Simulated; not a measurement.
The system is NiS.

```xyz
4
Lattice="3.4250 0.0000 0.0000 -1.7125 2.9661 0.0000 0.0000 0.0000 5.3400" Properties=species:S:1:pos:R:3 pbc="T T T"
Ni    0.0000    0.0000    2.6700
Ni    0.0000    0.0000    0.0000
S     1.7125    0.9887    4.0050
S     0.0000    1.9774    1.3350
```

```yaml
Program: an electronic-structure code
Task: relaxation of cell and atoms
Functional: PBE
Dispersion: D3(BJ)
Potentials_or_basis: built-in PAW
Cutoff: "420 eV (not typed: the program's choice for these potentials)"
k_mesh: 9 × 9 × 5
Occupations: fermi-dirac, width 0.05 eV
Spin: collinear spin, ferromagnetic start
Starting_moments: "[1.0, 1.0, 0.0, 0.0] μB"
```

At the start: volume 13.56 Å³/atom.

How do energy, volume and symmetry change on relaxing?

It ends after 6 steps and the volume is 12.95 Å³/atom (-4.5 %); space group P6_3/mmc (No. 194, to 0.05 Å); moment 0.00 μB per cell.

Step by step:
```csv
step,energy change (eV),largest force (eV/Å),volume (Å³)
1,0.0000,0.0000,54.25
2,-0.0452,0.0000,52.96
3,-0.0593,0.0000,51.70
4,-0.0594,0.0000,51.77
5,-0.0594,0.0000,51.80
6,-0.0586,0.0000,51.80
```

Final structure:
```
CELL_PARAMETERS angstrom
3.40782 0.00000 0.00000
-1.70391 2.95125 0.00000
0.00000 0.00000 5.15023
ATOMIC_POSITIONS crystal
Ni 0.00000 0.00000 0.50000
Ni 0.00000 0.00000 0.00000
S 0.66667 0.33333 0.75000
S 0.33333 0.66667 0.25000
```

Caveat: the plane-wave basis is chosen anew once the cell has moved, so the energies of steps on either side of that aren't comparable; pairwise dispersion overbinds metals, which lowers pressure and volume; the starting moments weren't kept.

The PBE+D3(BJ) cell relaxation behind this (4 atoms in its input) took 51 s of wall time on 2 threads of Intel Xeon at 2.5 GHz (Skylake/Cascade Lake), with a peak memory of 0.44 GiB. Launch command: `dft run input.yaml --threads 2 --pin off --max-ram 5632MiB --backend cpu --events-out ev --progress --plain --runs-dir out`. The host was shared with other jobs. The program was a development build.
